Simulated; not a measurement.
NbN: pressure and largest V_zz against volume scale

Results calculated with an electronic-structure code, not measured. Periodic Kohn-Sham DFT of a crystal at fixed atoms, scaled to volume_scale times the given cell; pressure positive in compression, energy less spherical unpolarised free atoms, largest_vzz the field gradient of largest size among the nuclei.

The cell before it is scaled or strained (space group P6_3/mmc, No. 194):
```
cell vectors (Å)
   2.9670     0.0000     0.0000
  -1.4835     2.5695     0.0000
   0.0000     0.0000     5.5380
atoms (fractions of the cell vectors)
Nb  0.33333  0.66667  0.25000
Nb  0.66667  0.33333  0.75000
N   0.00000  0.00000  0.00000
N   0.00000  0.00000  0.50000
```

Settings of every row: method frozen-core PAW; functional PBEsol; relativity scalar; k mesh 14x14x7; filling fermi-dirac; smearing width 0.05 eV; wave cutoff 420 eV; paw set soft_2.

Atom start moment: 0 on all atoms.

Limits: PAW files made with PBE; field gradient without spin-orbit coupling on heavy atoms; no gap: field gradients move with the k mesh.

| row | volume scale | V (Å³/atom) | pressure (GPa) | largest V_zz (1e21 V/m^2) |
| --- | --- | --- | --- | --- |
| 1 | 0.94 | 9.922 | 19.299 | 3.627 |
| 2 | 0.96 | 10.133 | 10.78 | 3.745 |
| 3 | 0.98 | 10.344 | 3.133 | 3.85 |
| 4 | 0.99 | 10.449 | -0.392 | 3.898 |
| 5 | 1 | 10.555 | -3.732 | 3.942 |
| 6 | 1.01 | 10.661 | -6.897 | 3.984 |
| 7 | 1.02 | 10.766 | -9.894 | 4.025 |
| 8 | 1.04 | 10.977 | ? | ? |
| 9 | 1.06 | 11.188 | -20.384 | 4.16 |

Question: what pressure and largest V_zz should row 8 give?

Worked fit of pressure. Take u = (V_r/V)^(2/3) − 1 with V_r = 10.502 Å³ an atom, which is twice the finite (Eulerian) strain; such expansions in the strain, on which the Birch-Murnaghan equation of state is built, carry the rest volume and the bulk modulus. The shown rows have u = 0.0386, 0.02413, 0.01016, 0.00338, -0.00335, -0.00997, -0.01642, -0.04131. Least squares give pressure = −2.0775 + 498.312 × u + 1389.01 × u² + 1292 × u³ GPa; a parabola predicts inner rows, each left out in turn, worse (root mean square 0.023 against 0.012 GPa). The rows lie off it by -0.002, 0.006, 0.003, -0.015, -0.001, 0.012, -0.003, -0.001 (root mean square 0.0073 GPa). The pressure vanishes at u = 0.0041, or V = 10.44 Å³ an atom, and there the bulk modulus at fixed shape and fractions is B = −V dP/dV = (2/3)(1 + u) dP/du = 341 GPa. Letting shape and atoms relax would as a rule lower it, by much in layered, chain or molecular crystals. The withheld row has u = -0.02906, so the fit gives −2.0775 + 498.312 × (-0.02906) + 1389.01 × (-0.02906)² + 1292 × (-0.02906)³ = -15.417 GPa.

The calculation gave -15.424 GPa. The fit lies 0.007 GPa (0.018 % of the column's range) above it; its largest miss of a shown row is 0.015 GPa.

Worked fit of largest V_zz. Take t = volume scale − 0.99. The shown rows have t = -0.05, -0.03, -0.01, 0, 0.01, 0.02, 0.03, 0.07. Least squares give largest V_zz = 3.897 + 4.698 × t − 13.57 × t² 1e21 V/m^2; a straight line predicts inner rows, each left out in turn, worse (root mean square 0.015 against 0.0014 1e21 V/m^2). The rows lie off it by -0.001, 0.001, 0.001, 0.001, -0.001, -0.002, -0.001, 0.001. The withheld row has t = 0.05, so the fit gives 3.897 + 4.698 × (0.05) − 13.57 × (0.05)² = 4.098 1e21 V/m^2.

The calculation gave 4.097 1e21 V/m^2. The fit lies 0.001 1e21 V/m^2 (0.19 % of the column's range) above it, one unit of the last digit.

Time and hardware: 9 timed runs behind this (inputs of 4 atoms) took 2.1 to 16 s of wall time each (median 2.5 s), on one thread of AMD EPYC 9R45 (Zen 5). Launch command: `dft run input.yaml --threads 1 --pin off --max-ram 6144MiB --backend cpu --events-out ev --progress --plain --runs-dir out`. The hosts were shared with other jobs. The program was a development build.
